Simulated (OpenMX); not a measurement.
ZrPbO3: equation of state with LDA

Crystal: ZrPbO3.

```
CELL_PARAMETERS angstrom
4.13400 0.00000 0.00000
0.00000 2.94500 2.94850
0.00000 -2.94500 2.94850
ATOMIC_POSITIONS crystal
Pb 0.00000 0.00000 0.00000
Zr 0.50000 0.53100 0.53100
O 0.00000 0.52000 0.52000
O 0.50000 0.03800 0.51800
O 0.50000 0.51800 0.03800
```

| Property | Result |
| --- | --- |
| Program | OpenMX 3.8.5 |
| Task | equation of state |
| Functional | LDA |
| Potentials or basis | OpenMX 2013 LDA set, Pb8.0-s3p2d2f1, Zr7.0-s3p2d2, O6.0-s2p2d1, fixed grid of 56 × 56 × 56 points |
| k mesh | 7 × 7 × 7 |
| Occupations | fermi-dirac, width 0.05 eV |
| Spin | no spin polarisation |

```json
{
 "Equilibrium volume": "14.11 Å³/atom",
 "Bulk modulus at fixed shape and positions": "178 GPa",
 "Pressure derivative of the bulk modulus": "4.3"
}
```

Energy against volume, from the lowest point:
```csv
volume (Å³/atom),energy (meV/atom)
13.497,15.90
13.784,4.30
14.072,0.00
14.359,2.28
14.646,10.51
14.933,24.05
15.220,42.34
```

Caveat: the basis has few d functions beyond the semicore shells, which can make volumes several per cent too large; volumes in these bases differ from converged ones by about 1 %, for some elements by several; the cell was scaled at fixed shape and fractional positions, which overstates the stiffness of a crystal with free parameters, most of all of layers and chains; the basis of atomic orbitals isn't converged, which shifts pressures, moduli and gaps. The run has no spin-orbit coupling, so splittings on Pb are missing.
